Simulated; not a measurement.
The system is GaFe3.

```xyz
4
Lattice="0.0000 2.8916 2.8916 2.8916 0.0000 2.8916 2.8916 2.8916 0.0000" Properties=species:S:1:pos:R:3 pbc="T T T"
Ga    0.0000    0.0000    0.0000
Fe    1.4458    1.4458    1.4458
Fe    4.3374    4.3374    4.3374
Fe    2.8916    2.8916    2.8916
```

The cell comes from a database or a generator and needn't be the stable form of this composition.

```yaml
Program: an electronic-structure code
Task: single point
Functional: PBE
Potentials_or_basis: built-in PAW
Cutoff: "420 eV (not typed: the program's choice for these potentials)"
k_mesh: 8 × 8 × 8
Occupations: fermi-dirac, width 0.05 eV
Spin: collinear spin, ferromagnetic start
Starting_moments: "[0.0, 3.0, 3.0, 3.0] μB"
```

On this cell: pressure -2.1 GPa; largest force zero by symmetry; net moment 6.22 μB per cell; site moments Ga -0.07; Fe +2.02, +2.42 μB; band gap on the k mesh none (metal or under the smearing width).

The same run follows on a disturbed copy (atoms moved at random, drawn with an rms of 0.05 Å):

```
Ga Fe
1.0
     0.00000    2.89159    2.89159
     2.89159    0.00000    2.89159
     2.89159    2.89159    0.00000
Ga Fe
1 3
Direct
  0.00249 0.00619 0.98918
  0.24758 0.26185 0.24718
  0.75619 0.76491 0.74321
  0.50831 0.48777 0.50939
```

What changes?

The energy (extrapolated to zero smearing) moves by +10.2 meV/atom; pressure -1.7 GPa; largest force 0.656 eV/Å; net moment 6.20 μB per cell; site moments Ga -0.07; Fe +2.01, +2.00, +2.40 μB; band gap on the k mesh none (metal or under the smearing width).

Forces in eV/Å, atoms in the order of the input:
```
Ga   0.350  0.201  0.156
Fe  -0.267  0.176 -0.125
Fe  -0.321  0.087 -0.429
Fe   0.239 -0.464  0.398
```

Stress tensor (GPa, compression positive):
```
-1.79  0.03  0.22
 0.03 -1.53 -0.22
 0.22 -0.22 -1.73
```

Of two timed runs behind this (PBE single point; inputs of 4 atoms), the shorter took 5 s of wall time and the longer 64 s, on 2 threads of Intel Xeon at 2.6 GHz (Ice Lake). Launch command: `dft run input.yaml --threads 2 --pin off --max-ram 5120MiB --backend cpu --events-out ev --progress --plain --runs-dir out`. The hosts were shared, so the times are rough. The program was a development build.
